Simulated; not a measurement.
All numbers below come from DFT, PBE, all-electron PAW with datasets made for the crystal, scalar-relativistic.

Fixed geometries (conventional cell, sites, source; prototypes and MP cells may be hypothetical) and settings:

RbLuS2: R-3m, a = 3.99 Å, b = 3.99 Å, c = 22.84 Å, α = 90.00°, β = 90.00°, γ = 120.00°; Rb 3a (0.000 0.000 0.000), Lu 3b (0.667 0.333 0.833), S 6c (0.333 0.667 0.897); COD 4030790, measured; 9×9×9 k mesh, smearing 0.01 eV, no spin
KLuS2: R-3m, a = 3.95 Å, b = 3.95 Å, c = 21.87 Å, α = 90.00°, β = 90.00°, γ = 120.00°; K 3a (0.000 0.000 0.000), Lu 3b (0.333 0.667 0.167), S 6c (0.000 0.000 0.234); COD 2105802, measured; 7×7×7 k mesh, smearing 0.01 eV, no spin
NaLuS2: R-3m, a = 3.89 Å, b = 3.89 Å, c = 19.85 Å, α = 90.00°, β = 90.00°, γ = 120.00°; Na 3a (0.000 0.000 0.000), Lu 3b (0.333 0.667 0.167), S 6c (0.000 0.000 0.241); COD 2019541, measured; 9×9×9 k mesh, smearing 0.03 eV, no spin
RbLuSe2: R-3m, a = 4.13 Å, b = 4.13 Å, c = 23.61 Å, α = 90.00°, β = 90.00°, γ = 120.00°; Rb 3a (0.000 0.000 0.000), Lu 3b (0.333 0.667 0.167), Se 6c (0.000 0.000 0.232); COD 4318778, measured; 7×7×7 k mesh, smearing 0.03 eV, no spin

Small gradients in metals are mesh-sensitive.

Spin–orbit coupling is left out, though it moves levels of the heavy atoms by tenths of an eV or more.

The table gives Vzz at Lu.

```tsv
compound	Vzz	site symmetry
RbLuS2 (R-3m)	4.82×10²¹ V/m²	-3m
KLuS2 (R-3m)	3.81×10²¹ V/m²	-3m
NaLuS2 (R-3m)	2.77×10²¹ V/m²	-3m
RbLuSe2 (R-3m)	2.53×10²¹ V/m²	-3m
```

Cost: 4 timed runs behind this (inputs of 4 atoms) took 37 to 79 s of wall time each, on one thread of Arm Neoverse V2 (where recorded). Launch command of the longest: `dft run input.yaml --threads 1 --pin off --max-ram 3072MiB --backend cpu --events-out ev --progress --plain --runs-dir out`. Some hosts were shared, so the times are rough. The program was a development build.
